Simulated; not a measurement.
Input for the program (plane-wave DFT, PAW):

```yaml
crystal:
  lattice:
    - [1.9575001178, 1.13016322, 6.792]
    - [-1.9575001178, 1.13016322, 6.792]
    - [0.0, -2.2603264399, 6.792]
  atoms:
    - { symbol: Ag, position: [0.5, 0.5, 0.5] }
    - { symbol: As, position: [0.0, 0.0, 0.0] }
    - { symbol: Se, position: [0.26, 0.26, 0.26] }
    - { symbol: Se, position: [0.74, 0.74, 0.74] }
basis:
  ecutwfc: 420
kpoints:
  mp_grid: { grid: [6, 6, 6] }
hamiltonian:
  xc: pbe
scf:
  occupations: { method: gaussian, width: 0.1 }
output:
  forces: true
  stress: true
  eigenvalues: true
```

Command:
```bash
dft run input.yaml --threads 2 --pin off --max-ram 5120MiB --backend cpu --events-out ev --progress --plain --runs-dir out
```

The calculation used DFT PBE, scalar-relativistic, plane waves, PAW.

Part of what the program printed, abridged:

```
Pseudopotentials: kind: paw
Pseudopotential: Ag, paw, valence charge 19, recommended cutoff 420 eV (normal)
Pseudopotential: As, paw, valence charge 15, recommended cutoff 420 eV (normal)
Pseudopotential: Se, paw, valence charge 16, recommended cutoff 420 eV (normal)
Functional definition: PBE
Crystal: 4 atoms, lattice volume = 90.155 Å³
Basis set: ecut = 420 eV, 1763 PW (Γ), FFT grids on a1−a3, a2−a3, a3, exchange–correlation on 54×54×96 points (8 copies of the dense FFT grid, shifted against one another)
Bands: 40, of which v1, the nominal top of the filled ones, is band 33 counted from 1 (32 counted from 0)
Symmetry: 12 space group operations
Space group: R-3m (ITA 166), of the structure as read, at distance tolerance 4.5e-5 Å
k-points: 32 of 216
Initial density: superposition of atomic densities (neutral atoms: chi_scale 0, normalization atom), corrected by the library's trained network
Initial wavefunctions: pseudopotential atomic-orbital guess
Functional: x = pbe(κ = 0.804, μ = 0.21951497), c = pbe(β = 0.06672455)
SCF iter   1: F=—  HF=-23385.022662 eV  |F-HF|=—  |Δ(HF+E_count)|=         —  Δρ=1.74e-3  dr2=4.28e-3  ethr=1.77e-3  ⟨swp⟩=6.0  Hψ=4535  notcnv=0
SCF iter   2: F=—  HF=-23385.024641 eV  |F-HF|=—  |Δ(HF+E_count)|=   1.98e-3  Δρ=1.95e-3  dr2=5.53e-3  ethr=6.49e-6  ⟨swp⟩=2.0  Hψ=2593  notcnv=0
SCF iter   3: F=—  HF=-23385.023459 eV  |F-HF|=—  |Δ(HF+E_count)|=   1.18e-3  Δρ=3.07e-4  dr2=1.01e-4  ethr=6.49e-6  ⟨swp⟩=2.0  Hψ=2248  notcnv=0
SCF iter   4: F=—  HF=-23385.023433 eV  |F-HF|=—  |Δ(HF+E_count)|=   2.56e-5  Δρ=2.43e-5  dr2=5.96e-7  ethr=1.52e-7  ⟨swp⟩=2.0  Hψ=2246  notcnv=0
SCF iter   5: F=—  HF=-23385.023462 eV  |F-HF|=—  |Δ(HF+E_count)|=   2.83e-5  Δρ=1.20e-5  dr2=1.73e-7  ethr=9.04e-10  ⟨swp⟩=2.0  Hψ=1917  notcnv=0
SCF iter   6: F=-23385.023462 eV  HF=-23385.023462 eV  |F-HF|=1.92e-8  |Δ(HF+E_count)|=   5.50e-8  Δρ=3.82e-6  dr2=2.31e-8  ethr=1.52e-10  ⟨swp⟩=7.8  Hψ=5839  notcnv=0
SCF 1 converged in 6 iterations: F = -23385.023462 eV  dr2 = 2.31e-8
SCF converged after 6 iterations
Free energy (F): -23385.023462 eV
Harris-Foulkes:  -23385.023462 eV  (|F-HF|=1.92e-8)
Internal energy: -23385.019736 eV  (E = F + TS)
E sigma→0 (E₀):  -23385.021599 eV
Entropy (-TS):   -0.003726 eV (-0.931 meV/atom)
Fermi energy:    10.160945 eV
--- Per-component energies (eV) ---
  E_band       = -1302.809302
  E_kinetic    = 864.020834
  E_local      = -8921.831329  (includes V_loc(G=0)·N_el)
  E_nonlocal   = -1778.550104
  E_hartree    = 4392.663800
  E_xc         = -470.300179
  E_vxc        = -507.374546  (∫ρ·V_xc dr)
  E_paw        = -9561.422459  (= ΣΔE_a)
  E_vpaw       = 255.593105  (= ΣTr[D̂ρ^β])
  E_aug_tail   = -0.000927  (compensation charges beyond the density's cutoff)
  E_ewald      = -7909.599372
  E_smearing   = -0.003726  (= −TS)
--- Forces (eV/Å), atoms counted from 1 ---
  atom   1  Ag     0.00000000     0.00000000     0.00000000
  atom   2  As     0.00000000     0.00000000     0.00000000
  atom   3  Se     0.00000000     0.00000000    -0.58163240
  atom   4  Se     0.00000000     0.00000000     0.58163240
--- Stress (GPa, compression-positive) ---
       -0.284020       0.000000       0.000000
        0.000000      -0.284020       0.000000
        0.000000       0.000000      -0.943736
  P = ⅓ Tr σ = -0.5039 GPa (-5.039 kbar)
--- Band table (eV; the first three rows and the last of 32) ---
  k-point 0: bands = ["-80.8994", "-44.4201", "-44.4060", "-44.4060", "-37.5651", "-37.5651", "-37.5651", "-37.5651", "-37.5639", "-37.5639", "-37.5635", "-37.5635", "-37.5633", "-37.5632", "-26.3444", "-26.3444", "-26.3426", "-26.3416", "-26.3416", "-4.7933", "-2.8375", "1.0368", "6.2048", "6.2048", "6.2235", "6.6714", "6.6714", "7.4118", "7.8255", "7.8255", "8.2267", "9.1970", "9.1970", "10.5608", "11.5937", "11.5937", "13.2464", "17.2810", "17.4214", "17.4214"]
  k-point 1: bands = ["-80.8994", "-44.4200", "-44.4065", "-44.4061", "-37.5652", "-37.5651", "-37.5651", "-37.5650", "-37.5639", "-37.5639", "-37.5636", "-37.5635", "-37.5632", "-37.5631", "-26.3444", "-26.3440", "-26.3423", "-26.3419", "-26.3417", "-4.5192", "-2.7306", "0.8545", "5.5904", "6.0668", "6.1383", "6.5285", "6.6366", "6.6695", "7.3915", "7.5593", "8.3058", "9.0321", "9.7511", "10.5519", "12.1916", "12.2171", "14.3432", "16.1597", "16.6219", "17.6049"]
  k-point 2: bands = ["-80.8993", "-44.4199", "-44.4075", "-44.4064", "-37.5652", "-37.5651", "-37.5650", "-37.5649", "-37.5639", "-37.5637", "-37.5637", "-37.5634", "-37.5631", "-37.5630", "-26.3446", "-26.3431", "-26.3424", "-26.3418", "-26.3418", "-3.7622", "-2.5485", "0.0849", "4.7930", "5.4879", "5.8177", "6.2977", "6.5891", "6.7802", "6.9533", "7.2885", "8.2405", "8.6203", "9.1041", "11.1285", "12.9710", "13.1155", "14.6140", "15.3749", "17.0031", "17.8368"]
  k-point 31: bands = ["-80.8994", "-44.4201", "-44.4060", "-44.4060", "-37.5651", "-37.5651", "-37.5651", "-37.5651", "-37.5639", "-37.5639", "-37.5635", "-37.5635", "-37.5633", "-37.5632", "-26.3444", "-26.3444", "-26.3426", "-26.3416", "-26.3416", "-4.7168", "-3.0465", "1.4174", "5.7841", "6.1879", "6.1879", "6.6702", "6.6702", "7.0508", "8.1232", "8.1232", "8.6906", "8.6906", "8.8475", "10.1549", "12.0412", "12.0412", "14.5655", "15.6668", "17.0148", "17.0148"]
```

The run converged.

Time: 5.1 s on 2 threads of Intel(R) Xeon(R) Platinum 8259CL CPU @ 2.50GHz (Skylake/Cascade Lake), on a shared host, peak memory 0.55 GiB.

The k mesh is coarse.